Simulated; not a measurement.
This script for a convergence test of the plane-wave cutoff of PbSe, space group Pm-3m with the program through its Python package holds a mistake.

The script, `ecut_pbse.py`:
```python
import warnings

import dft
from tabulate import tabulate

SMEARING = 'fixed'
SCF_TOL = 1e-10


def main() -> None:
    warnings.simplefilter('ignore', dft.DeckWarning)

    crystal = (
        dft.Lattice.of((3.784322, 0.0, 0.0), (0.0, 3.784322, 0.0), (0.0, 0.0, 3.784322))
        .atom('Pb', (0.0, 0.0, 0.0))
        .atom('Se', (0.5, 0.5, 0.5))
    )

    job = (
        crystal.calculation()
        .functional(dft.Functional.LDA)
        .kpoints(6)
        .occupations(SMEARING)
        .scf(tolerance=SCF_TOL)
        .stress()
    )

    rows = []
    for value in [300, 375, 450, 525, 600, 675]:
        report = job.basis(value).run(threads=1, backend='cpu').report
        rows.append((value, report['free_energy_ev'] / len(report['lattice']['sites']), report['n_iterations'], sum(report['stress_gpa'][i][i] for i in range(3)) / 3, report['n_pw']))

    print(tabulate(rows, headers=['cutoff (eV)', 'F/atom (eV)', 'iterations', 'P (GPa)', 'plane waves'], floatfmt='.4f', tablefmt='simple'))

    for row in rows[:-1]:
        shift = 1000 * (row[1] - rows[-1][1])
        print(f'{row[0]}: {shift:+.2f} meV/atom' + ('  (within 5 meV)' if abs(shift) < 5 else ''))


if __name__ == '__main__':
    main()
```

```console
$ python ecut_pbse.py
RunWarning: iter 1: σ=0 fill of 15 bands saw a band overlap (occupied 9.3491 eV > unoccupied 8.5073 eV) — on an unconverged iterate often a transient of an unconverged empty band; one that stands at the close is told there (band_overlap_at_count); if the run fails to converge, the spectrum is likely genuinely metallic at σ=0 — use a smearing of finite width or the tetrahedron method (which not every kind of run takes: see the entry of scf.occupations.method in the input reference), with at [...]
RunWarning: the bands overlap at the fill by count (15 filled at each k-point of a channel): the highest filled level, 9.375477 eV at k-index 10, stands 0.8720 eV over the lowest empty one, 8.503461 eV at k-index 19, so that a fill of the lowest levels lies lower and no gap is reported. A metal, or a carrier in a host's bands, wants a smearing of finite width or the tetrahedron method (`scf.occupations.method`). A defect's level that its images broaden is meant whole, and this fill is then the [...]
  cutoff (eV)    F/atom (eV)    iterations    P (GPa)    plane waves
-------------  -------------  ------------  ---------  -------------
          300     -8493.0321             8    -4.0708            619
          375     -8493.0623             8    -4.0526            895
          450     -8493.0633             8    -4.0557           1189
          525     -8493.0636             8    -4.0573           1419
          600     -8493.0638             8    -4.0576           1839
          675     -8493.0639             8    -4.0577           2109
300: +31.82 meV/atom
375: +1.57 meV/atom  (within 5 meV)
450: +0.59 meV/atom  (within 5 meV)
525: +0.27 meV/atom  (within 5 meV)
600: +0.10 meV/atom  (within 5 meV)
```
(Warnings from the package without file and line, shortened, repeats left out.)

The script ran to its end, but the result can't be trusted. Why?

The fault: fixed occupations, though the bands overlap at this level of theory. Mended:

```diff
--- before
+++ after
@@ -5,3 +5,4 @@
 
-SMEARING = 'fixed'
+SMEARING = 'fermi_dirac'
+WIDTH_EV = 0.1
 SCF_TOL = 1e-10
@@ -22,3 +23,3 @@
         .kpoints(6)
-        .occupations(SMEARING)
+        .occupations(SMEARING, width=WIDTH_EV)
         .scf(tolerance=SCF_TOL)
```

After the fix:

`python ecut_pbse.py` gives:
```text
  cutoff (eV)    F/atom (eV)    iterations    P (GPa)    plane waves
-------------  -------------  ------------  ---------  -------------
          300     -8493.0582             9    -4.7396            619
          375     -8493.0887             9    -4.7226            895
          450     -8493.0896             9    -4.7257           1189
          525     -8493.0900             9    -4.7273           1419
          600     -8493.0901             9    -4.7277           1839
          675     -8493.0902             9    -4.7278           2109
300: +32.01 meV/atom
375: +1.57 meV/atom  (within 5 meV)
450: +0.59 meV/atom  (within 5 meV)
525: +0.27 meV/atom  (within 5 meV)
600: +0.10 meV/atom  (within 5 meV)
```

Reading the output:
- For a metal this k-point mesh is coarse: on a finer one energies can move by several to tens of meV an atom and pressures by half a GPa or more, differences at one mesh by less.
- Pressure is positive in compression.
- Spin-orbit coupling, which matters for elements this heavy, is left out.
- The structure comes from a database of computed cells and needn't be a stable or known phase.
- Shifts are counted from the last row, which is itself no proven limit.
- The script silences the warnings on its input, which a real study should read.
- Hardware and time: 12 s on 1 thread of Arm Neoverse V1, with other jobs on the host, peak memory 0.43 GiB.
